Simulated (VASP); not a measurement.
# LaH2 (Fm-3m) in VASP: reference runs

How does LaH2 come out in PBE? The cell is run as given and disturbed.

All numbers are computed with VASP 6.6.1; they aren't measurements. Logs are shortened: lines on timing, memory, paths and dates and some standing lists are left out, and cuts for length are marked.

## (1) Starting point

The structure is cubic, space group Fm-3m (No. 225). The conventional cell has a = 5.667 Å, b = 5.667 Å, c = 5.667 Å, α = 90.00°, β = 90.00°, γ = 90.00°. La (site symmetry m-3m) has 8 H at 2.45 Å as nearest neighbours. H (site symmetry -43m) is surrounded by 4 La at 2.45 Å.

## (2) Single point, PBE

Input file INCAR:

```
SYSTEM = LaH2
PREC = Accurate
ENCUT = 520
EDIFF = 1E-7
ISMEAR = -1
SIGMA = 0.05
LREAL = .FALSE.
LASPH = .TRUE.
NELM = 60
ALGO = Normal
ISIF = 2
LWAVE = .FALSE.
LCHARG = .TRUE.
GGA = PE
LELF = .TRUE.
LVHAR = .TRUE.
NBANDS = 14
```

Input file KPOINTS:

```
Automatic mesh
0
G
  8 8 8
  0 0 0
```

Input file POSCAR:

```
LaH2
1.0
    0.0000000000      2.8335000000      2.8335000000
    2.8335000000      0.0000000000      2.8335000000
    2.8335000000      2.8335000000      0.0000000000
La H
1 2
Direct
    0.0000000000      0.0000000000      0.0000000000
    0.7500000000      0.7500000000      0.7500000000
    0.2500000000      0.2500000000      0.2500000000
```

Potentials or basis: VASP PAW PBE potentials, release 64 (La, H).

Run with:

```
cat potpaw_PBE.64/La/POTCAR potpaw_PBE.64/H/POTCAR > POTCAR
mpirun -np 1 vasp_std > vasp.out
```

OUTCAR:

```text
SYSTEM = LaH2
   PREC = Accurate
   ENCUT = 520
   EDIFF = 1E-7
   ISMEAR = -1
   LREAL = .FALSE.
   LASPH = .TRUE.
   NELM = 60
   ISIF = 2
   GGA = PE

 ion  position               nearest neighbor table
   1  0.000  0.000  0.000-
   2  0.750  0.750  0.750-
   3  0.250  0.250  0.250-

  LATTYP: Found a face centered cubic cell.
 ALAT       =     5.6670000000

  Lattice vectors:

 A1 = (   0.0000000000,   2.8335000000,   2.8335000000)
 A2 = (   2.8335000000,   0.0000000000,   2.8335000000)
 A3 = (   2.8335000000,   2.8335000000,   0.0000000000)

Analysis of symmetry for initial positions (statically):
=====================================================================
 Subroutine PRICEL returns:
 Original cell was already a primitive cell.

 Routine SETGRP: Setting up the symmetry group for a
 face centered cubic supercell.

 Subroutine GETGRP returns: Found 48 space group operations
 (whereof 48 operations were pure point group operations)
 out of a pool of 48 trial point group operations.

The static configuration has the point symmetry O_h .

Analysis of symmetry for dynamics (positions and initial velocities):
=====================================================================
 Subroutine PRICEL returns:
 Original cell was already a primitive cell.

 Routine SETGRP: Setting up the symmetry group for a
 face centered cubic supercell.

 Subroutine GETGRP returns: Found 48 space group operations
 (whereof 48 operations were pure point group operations)
 out of a pool of 48 trial point group operations.

The dynamic configuration has the point symmetry O_h .

 Subroutine INISYM returns: Found 48 space group operations
 (whereof 48 operations are pure point group operations),
 and found     1 'primitive' translations

----------------------------------------------------------------------------------------

                                     Primitive cell

  volume of cell :      45.4988

  direct lattice vectors                    reciprocal lattice vectors
     0.000000000  2.833500000  2.833500000    -0.176460208  0.176460208  0.176460208
     2.833500000  0.000000000  2.833500000     0.176460208 -0.176460208  0.176460208
     2.833500000  2.833500000  0.000000000     0.176460208  0.176460208 -0.176460208

  length of vectors
     4.007174129  4.007174129  4.007174129     0.305638046  0.305638046  0.305638046

  position of ions in fractional coordinates (direct lattice)
     0.000000000  0.000000000  0.000000000
     0.750000000  0.750000000  0.750000000
     0.250000000  0.250000000  0.250000000

  ion indices of the primitive-cell ions
   primitive index   ion index
                 1           1
                 2           2
                 3           3

----------------------------------------------------------------------------------------

 KPOINTS: Automatic mesh

Automatic generation of k-mesh.
 Grid dimensions read from file:
 generate k-points for:    8    8    8

 Generating k-lattice:

  Cartesian coordinates                     Fractional coordinates (reciprocal lattice)
    -0.022057526  0.022057526  0.022057526     0.125000000  0.000000000  0.000000000
     0.022057526 -0.022057526  0.022057526     0.000000000  0.125000000  0.000000000
     0.022057526  0.022057526 -0.022057526     0.000000000  0.000000000  0.125000000

  Length of vectors
     0.038204756  0.038204756  0.038204756

  Shift w.r.t. Gamma in fractional coordinates (k-lattice)
     0.000000000  0.000000000  0.000000000

 Subroutine IBZKPT returns following result:
 ===========================================

 Found     29 irreducible k-points:

 Following reciprocal coordinates:
            Coordinates               Weight
  0.000000  0.000000  0.000000      1.000000
  0.125000  0.000000  0.000000      8.000000
  0.250000  0.000000  0.000000      8.000000
  0.375000  0.000000  0.000000      8.000000
  0.500000  0.000000  0.000000      4.000000
  0.125000  0.125000  0.000000      6.000000
[... 21 lines left out ...]
 -0.375000  0.500000  0.125000     12.000000
 -0.250000  0.500000  0.250000      6.000000
   k-points           NKPTS =     29   k-points in BZ     NKDIM =     29   number of bands    NBANDS=     14
   number of dos      NEDOS =    301   number of ions     NIONS =      3
   total plane-waves  NPLWV =  27000
   dimension x,y,z NGX =    30 NGY =   30 NGZ =   30
   dimension x,y,z NGXF=    60 NGYF=   60 NGZF=   60
   ions per type =               1   2
   NGX,Y,Z   is equivalent  to a cutoff of  12.45, 12.45, 12.45 a.u.
   NGXF,Y,Z  is equivalent  to a cutoff of  24.89, 24.89, 24.89 a.u.
 SYSTEM =  LaH2
   PREC   = accura    normal or accurate (medium, high low for compatibility)
   ISTART =      0    job   : 0-new  1-cont  2-samecut
   ICHARG =      2    charge: 1-file 2-atom 10-const
   ISPIN  =      1    spin polarized calculation?
   LNONCOLLINEAR =      F non collinear calculations
   LSORBIT =      F    spin-orbit coupling
   LASPH  =      T    aspherical Exc in radial PAW
   ENCUT  =  520.0 eV  38.22 Ry    6.18 a.u.   7.45  7.45  7.45*2*pi/ulx,y,z
   NELM   =     60;   NELMIN=  2; NELMDL= -5     # of ELM steps
   EDIFF  = 0.1E-06   stopping-criterion for ELM
   LREAL  =      F    real-space projection
   EDIFFG = 0.1E-05   stopping-criterion for IOM
   NSW    =      0    number of steps for IOM
   IBRION =     -1    ionic relax: 0-MD 1-quasi-New 2-CG
   NFREE  =      0    steps in history (QN), initial steepest desc. (CG)
   ISIF   =      2    stress and relaxation
   ISYM   =      2    0-nonsym 1-usesym 2-fastsym
   POTIM  = 0.5000    time-step for ionic-motion
   TEBEG  =    0.0;   TEEND  =   0.0 temperature during run
   PSTRESS=    0.0 pullay stress
   NELECT =      13.0000    total number of electrons
   NUPDOWN=      -1.0000    fix difference up-down
   EMIN   =  10.00;   EMAX   =-10.00  energy-range for DOS
   EFERMI =   0.00;   METHOD = LEGACY
   ISMEAR =    -1;   SIGMA  =   0.05  broadening in eV -4-tet -1-fermi 0-gaus
   EFERMI_NEDOS =   21; number of points for ismear=-14 and -15
   IALGO  =     38    algorithm
   IMIX   =      4    mixing-type and parameters
     AMIX     =   0.40;   BMIX     =  1.00
     AMIX_MAG =   1.60;   BMIX_MAG =  1.00
  volume/ion in A,a.u.               =      15.17       102.35
  Fermi-wavevector in a.u.,A,eV,Ry     =   1.078258  2.037612 15.818685  1.162641
  Thomas-Fermi vector in A             =   2.214192
   LORBIT       =      0    0 simple, 1 ext, 2 COOP (PROOUT), +10 PAW based schemes
   GGA     = PE    functional components
   LHFCALC =     F    Hartree Fock is set to
   AEXX    =    0.0000 exact exchange contribution
   IVDW    =     0    specifies the selected vdW correction
   LEPSILON=     F    determine dielectric tensor
   LRPA    =     F    only Hartree local field effects (RPA)
 non-spin polarized calculation
  energy-cutoff  :      520.00
  volume of cell :       45.50
 maximum number of plane-waves:      1243
 NGX is ok and might be reduce to    30
   NGX = 15   NGY = 15   NGZ = 15

 number of electron      12.9999999 magnetization

 Free energy of the ion-electron system (eV)
  ---------------------------------------------------
  ext. energy  EPLUGINS =         0.00000000
  ---------------------------------------------------
  free energy    TOTEN  =       -13.56030531 eV

  energy without entropy =      -13.54920884  energy(sigma->0) =      -13.55475708

 E-fermi :   6.3732     XC(G=0):  -9.3929

 val. band max:        6.3604506868   @ k =  -0.3750   0.2500   0.1250
 cond. band min:       6.4157947870   @ k =   0.5000   0.2500   0.1250
 fundamental gap:      0.0553441002
 Fermi energy:         6.3732125344

 k-point     1 :       0.0000    0.0000    0.0000
  band No.  band energies     occupation
      1     -26.4775      2.00000
      2      -9.7560      2.00000
      3      -9.7560      2.00000
      4      -9.7560      2.00000
      5       0.0888      2.00000
      6       4.0651      2.00000
      7       7.4134      0.00000
      8       7.4134      0.00000
      9       7.4134      0.00000
     10       8.1475      0.00000
     11       8.1475      0.00000
     12       8.1475      0.00000
     13       8.6002      0.00000
     14       8.6002      0.00000

 k-point     2 :       0.1250    0.0000    0.0000
  band No.  band energies     occupation
      1     -26.4633      2.00000
      2      -9.9069      2.00000
      3      -9.7721      2.00000
      4      -9.7721      2.00000
      5       0.4105      2.00000
      6       3.6151      2.00000
      7       7.5114      0.00000
      8       7.5114      0.00000
      9       7.8179      0.00000
     10       8.1324      0.00000
     11       8.1414      0.00000
     12       8.1414      0.00000
     13       8.6021      0.00000
     14       8.6171      0.00000

 k-point     3 :       0.2500    0.0000    0.0000
  band No.  band energies     occupation
      1     -26.4289      2.00000
      2     -10.2470      2.00000
      3      -9.8106      2.00000
      4      -9.8106      2.00000
      5       1.0619      2.00000
      6       3.1104      2.00000
      7       7.6123      0.00000
      8       7.6123      0.00000
      9       7.8389      0.00000
     10       8.1364      0.00000
     11       8.1364      0.00000
     12       8.3793      0.00000
     13       8.5959      0.00000
     14       8.5980      0.00000

 k-point     4 :       0.3750    0.0000    0.0000
  band No.  band energies     occupation
      1     -26.3941      2.00000
      2     -10.5594      2.00000
      3      -9.8486      2.00000
      4      -9.8486      2.00000
      5       1.2633      2.00000
      6       3.4199      2.00000
      7       7.5290      0.00000
      8       7.5290      0.00000
      9       7.7453      0.00000
     10       8.1526      0.00000
     11       8.1526      0.00000
     12       8.4984      0.00000
     13       8.5300      0.00000
     14       8.5321      0.00000

 k-point     5 :       0.5000    0.0000    0.0000
  band No.  band energies     occupation
      1     -26.3795      2.00000
      2     -10.6820      2.00000
      3      -9.8642      2.00000
      4      -9.8642      2.00000
      5       1.2079      2.00000
      6       3.7813      2.00000
      7       7.4604      0.00000
      8       7.4604      0.00000
      9       7.7526      0.00000
     10       8.1616      0.00000
     11       8.1616      0.00000
[... 361 lines left out ...]
 k-point    27 :      -0.2500    0.3750    0.1250
  band No.  band energies     occupation
      1     -26.3566      2.00000
      2     -10.4244      2.00000
      3     -10.3100      2.00000
      4      -9.9698      2.00000
      5       2.4622      2.00000
      6       2.6587      2.00000
      7       6.0774      1.99463
      8       7.7823      0.00000
      9       8.1386      0.00000
     10       8.1633      0.00000
     11       8.4333      0.00000
     12       8.4727      0.00000
     13       8.4826      0.00000
     14       8.5225      0.00000

 k-point    28 :      -0.3750    0.5000    0.1250
  band No.  band energies     occupation
      1     -26.3472      2.00000
      2     -10.5874      2.00000
      3     -10.1473      2.00000
      4     -10.0545      2.00000
      5       1.9020      2.00000
      6       3.4389      2.00000
      7       5.2071      2.00000
      8       8.0122      0.00000
      9       8.1880      0.00000
     10       8.2236      0.00000
     11       8.4323      0.00000
     12       8.4615      0.00000
     13       8.4628      0.00000
     14       8.6227      0.00000

 k-point    29 :      -0.2500    0.5000    0.2500
  band No.  band energies     occupation
      1     -26.3471      2.00000
      2     -10.3751      2.00000
      3     -10.3751      2.00000
      4     -10.0613      2.00000
      5       2.6477      2.00000
      6       2.6477      2.00000
      7       5.7924      1.99998
      8       7.5917      0.00000
      9       8.1975      0.00000
     10       8.1975      0.00000
     11       8.4312      0.00000
     12       8.4849      0.00000
     13       8.5175      0.00000
     14       8.5175      0.00000

------------------------ aborting loop because EDIFF is reached ----------------------------------------

  FORCE on cell =-STRESS in cart. coord.  units (eV):
  Direction    XX          YY          ZZ          XY          YZ          ZX
  --------------------------------------------------------------------------------------
  -------------------------------------------------------------------------------------
  Total       -0.0993763     -0.0993763     -0.0993763     -0.0000000     -0.0000000      0.0000000
  in kB       -3.4994011     -3.4994011     -3.4994011     -0.0000000     -0.0000000      0.0000000
  external PRESSURE =      -3.4994011 kB  Pullay stress =       0.0000000 kB

 VOLUME and BASIS-vectors are now :
 -----------------------------------------------------------------------------
  energy-cutoff  :      520.00
  volume of cell :       45.50
      direct lattice vectors                 reciprocal lattice vectors
     0.000000000  2.833500000  2.833500000    -0.176460208  0.176460208  0.176460208
     2.833500000  0.000000000  2.833500000     0.176460208 -0.176460208  0.176460208
     2.833500000  2.833500000  0.000000000     0.176460208  0.176460208 -0.176460208

 POSITION                                       TOTAL-FORCE (eV/Angst)
 -----------------------------------------------------------------------------------
      0.00000      0.00000      0.00000        -0.000000     -0.000000     -0.000000
      4.25025      4.25025      4.25025         0.000000      0.000000      0.000000
      1.41675      1.41675      1.41675        -0.000000     -0.000000      0.000000
 -----------------------------------------------------------------------------------
    total drift:                                0.000000     -0.000000     -0.000000

  FREE ENERGIE OF THE ION-ELECTRON SYSTEM (eV)
  ---------------------------------------------------
  free  energy   TOTEN  =       -13.5603053140 eV

  energy  without entropy=      -13.5492088448  energy(sigma->0) =      -13.55475708
```

It took 28 s on 1 thread of Intel Xeon Platinum 8488C (Sapphire Rapids), shared host; peak memory 0.18 GiB.

What came out:

```yaml
Free_energy: -13.5603 eV
Pressure: -0.3 GPa
Band_gap_on_the_k_mesh: none (metal or under the smearing width)
```

## (3) Single point, PBE (atoms moved at random, drawn with an rms of 0.05 Å)

Input file INCAR:

```
PREC = Accurate
ENCUT = 520
EDIFF = 1E-7
ISMEAR = -1
SIGMA = 0.05
LREAL = F
LASPH = T
NELM = 60
ALGO = Normal
ISIF = 2
LWAVE = F
LCHARG = T
GGA = PE
LELF = T
LVHAR = T
NBANDS = 14
```

Input file KPOINTS:

```
Automatic mesh
0
Gamma
  8 8 8
```

Input file POSCAR:

```
LaH2
1.0
    0.0000000000      2.8335000000      2.8335000000
    2.8335000000      0.0000000000      2.8335000000
    2.8335000000      2.8335000000      0.0000000000
La H
1 2
Direct
   -0.0054200000     -0.0027360000      0.0046870000
    0.7562630000      0.7573750000      0.7427190000
    0.2451890000      0.2497340000      0.2521120000
```

Potentials or basis: VASP PAW PBE potentials, release 64 (La, H).

Run with:

```
cat potpaw_PBE.64/La/POTCAR potpaw_PBE.64/H/POTCAR > POTCAR
mpirun -np 1 vasp_std > vasp.out
```

It took 4.1 min on 1 thread of Intel Xeon Platinum 8488C (Sapphire Rapids), shared host; peak memory 0.33 GiB.

It converged, with:

```
Free energy            : -13.5551 eV
Pressure               : -0.3 GPa
Largest force          : 0.166 eV/Å
Band gap on the k mesh : none (metal or under the smearing width)
```

Forces in eV/Å, atoms in the order of the input:
```
La  -0.013 -0.017  0.162
H    0.015  0.002 -0.165
H   -0.002  0.015  0.004
```

Stress tensor (GPa, compression positive):
```
-0.30  0.54  0.04
 0.54 -0.30 -0.05
 0.04 -0.05 -0.34
```

Levels at points of the mesh, in eV from the Fermi level:
```
           k point  band 3  band 4  band 5  band 6  band 7  band 8  band 9  band 10
(0.00, 0.00, 0.00)  -16.13  -16.13   -6.28   -2.31    1.03    1.04    1.05     1.77
(0.50, 0.00, 0.00)  -16.24  -16.23   -5.20   -2.58    1.08    1.09    1.38     1.79
(0.00, 0.50, 0.00)  -16.24  -16.23   -5.19   -2.58    1.08    1.09    1.38     1.79
(0.00, 0.00, 0.50)  -16.24  -16.24   -5.14   -2.60    1.09    1.10    1.38     1.79
(0.50, 0.50, 0.50)  -16.24  -16.24   -5.14   -2.60    1.09    1.10    1.38     1.79
(0.50, 0.50, 0.00)  -16.42  -16.42   -4.78   -2.60   -1.54    1.80    1.81     1.88
(0.00, 0.50, 0.50)  -16.42  -16.42   -4.77   -2.59   -1.55    1.81    1.81     1.88
(0.50, 0.00, 0.50)  -16.42  -16.42   -4.77   -2.59   -1.55    1.81    1.81     1.88
```
